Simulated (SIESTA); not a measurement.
# In2Te3 (Imm2) in SIESTA: settings compared, part 2 of 2

SIESTA 5.4.2. Earlier steps stand in the parts before.

**4. Single point, LDA, 36.38 Å³/atom**

Contents of In2Te3.fdf:

```
SystemName                      In2Te3
SystemLabel                     In2Te3
NumberOfSpecies                 2
NumberOfAtoms                   5
%block ChemicalSpeciesLabel
  1  52 Te
  2  49 In
%endblock ChemicalSpeciesLabel

LatticeConstant                 1.0 Ang
%block LatticeVectors
    -2.1914237573     6.5698725336     3.1585366124
     2.1914237573    -6.5698725336     3.1585366124
     2.1914237573     6.5698725336    -3.1585366124
%endblock LatticeVectors
AtomicCoordinatesFormat         Fractional
%block AtomicCoordinatesAndAtomicSpecies
     0.3709840000     0.0234335000     0.3475505000  1  Te
     0.9731835000     0.9731835000     0.0000000000  1  Te
     0.6758830000     0.0234335000     0.6524495000  1  Te
     0.0787470000     0.2400540000     0.8386930000  2  In
     0.4013610000     0.2400540000     0.1613070000  2  In
%endblock AtomicCoordinatesAndAtomicSpecies

%block kgrid.MonkhorstPack
    5   0   0  0.0
    0   5   0  0.0
    0   0   5  0.0
%endblock kgrid.MonkhorstPack
XC.Functional                   LDA
XC.Authors                      PW92
PAO.BasisSize                   DZP
PAO.EnergyShift                 0.003 Ry
Mesh.Cutoff                     500 Ry
OccupationFunction              FD
ElectronicTemperature           0.05 eV
MaxSCFIterations                120
SCF.MustConverge                false
SCF.Mixer.Method                Pulay
SCF.Mixer.Weight                0.25
SCF.Mixer.History               8
SCF.DM.Tolerance                5.0e-05
SCF.H.Tolerance                 1.0e-03 eV
WriteForces                     true
Charge.Mulliken                 end
%block PAO.Basis
  Te 4
  n=5 0 2
    5.613 0.000
  n=5 1 2
    7.253 0.000
  n=4 2 2
    3.260 0.000
  n=5 2 1
    7.253
  In 4
  n=5 0 2
    6.941 0.000
  n=5 1 2
    9.500 0.000
  n=4 2 2
    4.114 0.000
  n=5 2 1
    9.500
%endblock PAO.Basis
```

Potentials or basis: PseudoDojo 0.4 standard (LDA files), DZP (energy shift 0.003 Ry; two zetas on semicore shells).

On the command line:

```bash
siesta < In2Te3.fdf > In2Te3.out 2>&1
```

Run time: 67 s. Hardware: 1 thread of AMD EPYC 9R45 (Zen 5), shared host; peak memory 0.66 GiB.

Results (log left out):

- Free energy: -12146.2629 eV
- Pressure: -0.7 GPa
- Largest force: 0.353 eV/Å
- Band gap on the k mesh: none (metal or under the smearing width)

Caveat: the basis of atomic orbitals isn't converged, which shifts pressures, moduli and gaps.

**5. Single point, LDA, 37.15 Å³/atom**

In2Te3.fdf: that of step 4 with these lines changed.

```diff
@@ -11,5 +11,5 @@
 %block LatticeVectors
-    -2.1914237573     6.5698725336     3.1585366124
-     2.1914237573    -6.5698725336     3.1585366124
-     2.1914237573     6.5698725336    -3.1585366124
+    -2.2068568275     6.6161407660     3.1807805609
+     2.2068568275    -6.6161407660     3.1807805609
+     2.2068568275     6.6161407660    -3.1807805609
 %endblock LatticeVectors
```

On the command line:

```bash
siesta < In2Te3.fdf > In2Te3.out 2>&1
```

Wall time 65 s (1 thread of AMD EPYC 9R45 (Zen 5), shared host); peak memory 0.65 GiB.

It converged, with:

* Free energy: -12146.2369 eV
* Pressure: -1.5 GPa
* Largest force: 0.193 eV/Å
* Band gap on the k mesh: none (metal or under the smearing width)

Caveat: the basis of atomic orbitals isn't converged, which shifts pressures, moduli and gaps.

**6. Single point, LDA, 37.93 Å³/atom**

In2Te3.fdf: that of step 5 with these lines changed.

```diff
@@ -11,5 +11,5 @@
 %block LatticeVectors
-    -2.2068568275     6.6161407660     3.1807805609
-     2.2068568275    -6.6161407660     3.1807805609
-     2.2068568275     6.6161407660    -3.1807805609
+    -2.2220770107     6.6617707649     3.2027176718
+     2.2220770107    -6.6617707649     3.2027176718
+     2.2220770107     6.6617707649    -3.2027176718
 %endblock LatticeVectors
```

Potentials or basis: PseudoDojo 0.4 standard (LDA files), DZP (energy shift 0.003 Ry; two zetas on semicore shells).

On the command line:

```bash
siesta In2Te3.fdf > In2Te3.out 2>&1
```

It took 63 s on 1 thread of AMD EPYC 9R45 (Zen 5), shared host; peak memory 0.64 GiB.

Results (log left out):

| Item | Value |
| --- | --- |
| Free energy | -12146.1930 eV |
| Pressure | -2.2 GPa |
| Largest force | 0.048 eV/Å |
| Band gap on the k mesh | none (metal or under the smearing width) |

Caveat: the basis of atomic orbitals isn't converged, which shifts pressures, moduli and gaps.

**7. Single point, LDA, 38.70 Å³/atom**

In2Te3.fdf: that of step 6 with these lines changed.

```diff
@@ -11,5 +11,5 @@
 %block LatticeVectors
-    -2.2220770107     6.6617707649     3.2027176718
-     2.2220770107    -6.6617707649     3.2027176718
-     2.2220770107     6.6617707649    -3.2027176718
+    -2.2370915000     6.7067840950     3.2243583125
+     2.2370915000    -6.7067840950     3.2243583125
+     2.2370915000     6.7067840950    -3.2243583125
 %endblock LatticeVectors
```

On the command line:

```bash
siesta < In2Te3.fdf > In2Te3.out 2>&1
```

Run time: 61 s. Hardware: 1 thread of AMD EPYC 9R45 (Zen 5), shared host; peak memory 0.63 GiB.

The run converged. Its results:

| Quantity | Value |
| --- | --- |
| Free energy | -12146.1334 eV |
| Pressure | -2.8 GPa |
| Largest force | 0.086 eV/Å |
| Band gap on the k mesh | none (metal or under the smearing width) |

Caveat: the basis of atomic orbitals isn't converged, which shifts pressures, moduli and gaps.

**8. Single point, LDA, 39.48 Å³/atom**

In2Te3.fdf: that of step 7 with these lines changed.

```diff
@@ -11,5 +11,5 @@
 %block LatticeVectors
-    -2.2370915000     6.7067840950     3.2243583125
-     2.2370915000    -6.7067840950     3.2243583125
-     2.2370915000     6.7067840950    -3.2243583125
+    -2.2519071073     6.7512011781     3.2457123011
+     2.2519071073    -6.7512011781     3.2457123011
+     2.2519071073     6.7512011781    -3.2457123011
 %endblock LatticeVectors
```

On the command line:

```bash
siesta In2Te3.fdf > In2Te3.out 2>&1
```

It took 60 s on 1 thread of AMD EPYC 9R45 (Zen 5), shared host; peak memory 0.62 GiB.

The run converged. Its results:

```
Free energy            : -12146.0600 eV
Pressure               : -3.3 GPa
Largest force          : 0.206 eV/Å
Band gap on the k mesh : none (metal or under the smearing width)
```

Caveat: the basis of atomic orbitals isn't converged, which shifts pressures, moduli and gaps.

**9. Single point, LDA, 40.25 Å³/atom**

In2Te3.fdf: that of step 8 with these lines changed.

```diff
@@ -11,5 +11,5 @@
 %block LatticeVectors
-    -2.2519071073     6.7512011781     3.2457123011
-     2.2519071073    -6.7512011781     3.2457123011
-     2.2519071073     6.7512011781    -3.2457123011
+    -2.2665302904     6.7950413752     3.2667889456
+     2.2665302904    -6.7950413752     3.2667889456
+     2.2665302904     6.7950413752    -3.2667889456
 %endblock LatticeVectors
```

Potentials or basis: PseudoDojo 0.4 standard (LDA files), DZP (energy shift 0.003 Ry; two zetas on semicore shells).

On the command line:

```bash
siesta In2Te3.fdf > In2Te3.out 2>&1
```

Run time: 63 s. Hardware: 1 thread of AMD EPYC 9R45 (Zen 5), shared host; peak memory 0.66 GiB.

The run converged. Its results:

```yaml
Free_energy: -12145.9746 eV
Pressure: -3.8 GPa
Largest_force: 0.315 eV/Å
Band_gap_on_the_k_mesh: none (metal or under the smearing width)
```

Caveat: the basis of atomic orbitals isn't converged, which shifts pressures, moduli and gaps.

**10. Single point, LDA, 41.02 Å³/atom**

In2Te3.fdf: that of step 9 with these lines changed.

```diff
@@ -11,5 +11,5 @@
 %block LatticeVectors
-    -2.2665302904     6.7950413752     3.2667889456
-     2.2665302904    -6.7950413752     3.2667889456
-     2.2665302904     6.7950413752    -3.2667889456
+    -2.2809671783     6.8383230605     3.2875970795
+     2.2809671783    -6.8383230605     3.2875970795
+     2.2809671783     6.8383230605    -3.2875970795
 %endblock LatticeVectors
```

On the command line:

```bash
siesta < In2Te3.fdf > In2Te3.out 2>&1
```

Wall time 60 s (1 thread of AMD EPYC 9R45 (Zen 5), shared host); peak memory 0.65 GiB.

Results (log left out):

```yaml
Free_energy: -12145.8788 eV
Pressure: -4.2 GPa
Largest_force: 0.413 eV/Å
Band_gap_on_the_k_mesh: none (metal or under the smearing width)
```

Caveat: the basis of atomic orbitals isn't converged, which shifts pressures, moduli and gaps.

**11. Equation of state, LDA**

Potentials or basis: PseudoDojo 0.4 standard (LDA files), DZP (energy shift 0.003 Ry; two zetas on semicore shells).

This step only gathers the single runs of the series.

Results:

```
Equilibrium volume                        : 35.79 Å³/atom (rough: see the caveat)
Bulk modulus at fixed shape and positions : 43 GPa (rough)
```

Energy against volume, from the lowest point:
| volume (Å³/atom) | energy (meV/atom) |
| --- | --- |
| 36.380 | 0.00 |
| 37.154 | 5.20 |
| 37.928 | 13.98 |
| 38.702 | 25.90 |
| 39.476 | 40.57 |
| 40.250 | 57.65 |
| 41.024 | 76.82 |

Caveat: the minimum lies near or beyond the end of the volumes run; the cell was scaled at fixed shape and fractional positions, which overstates the stiffness of a crystal with free parameters, most of all of layers and chains; the basis of atomic orbitals isn't converged, which shifts pressures, moduli and gaps. Spin-orbit coupling is left out, which matters for the levels of Te.

**12. The reference run**

An earlier run on the cell as given: functional PBE; potentials or basis PseudoDojo 0.4 standard (PBE files); basis DZP (energy shift 0.003 Ry; two zetas on semicore shells); grid cutoff 500 Ry; energy shift 0.003 Ry; k mesh 7 × 7 × 7; occupations fermi-dirac, width 0.05 eV; no spin polarisation.

* Pressure: 0.2 GPa
* Largest force: 0.187 eV/Å
* Band gap on the k mesh: none (metal or under the smearing width)
* Hirshfeld charges: Te -0.08, -0.17; In +0.16 e
* Voronoi charges: Te -0.08, -0.18; In +0.17 e

**13. The runs side by side**

```csv
task,level,potentials or basis,k mesh,gap on the mesh (eV),pressure (GPa),largest force (eV/Å)
band structure,LDA,"PseudoDojo 0.4 standard (LDA files), DZP (energy shift 0.003 Ry; two zetas on semicore shells)",7 × 7 × 7,none,-2.8,0.09
band structure,PBEsol,"PseudoDojo 0.4 standard (PBEsol files), DZP (energy shift 0.003 Ry; two zetas on semicore shells)",7 × 7 × 7,none,-1.6,0.04
equation of state,LDA,"PseudoDojo 0.4 standard (LDA files), DZP (energy shift 0.003 Ry; two zetas on semicore shells)",5 × 5 × 5,-,-,-
single point,PBE,"PseudoDojo 0.4 standard (PBE files), DZP (energy shift 0.003 Ry; two zetas on semicore shells)",7 × 7 × 7,none,0.2,0.19
```

Alike in all rows: no spin polarisation; cell as given; smearing fermi-dirac 0.05 eV; grid cutoff 500 Ry; energy shift 0.003 Ry.

Caveats: the basis of atomic orbitals isn't converged, which shifts pressures, moduli and gaps; spin-orbit coupling is left out, which moves the levels of the heavy elements (some runs); the minimum lies near or beyond the end of the volumes run (some runs); the cell was scaled at fixed shape and fractional positions, which overstates the stiffness of a crystal with free parameters, most of all of layers and chains (some runs).

Absolute energies hang on the potentials; compare differences alone.
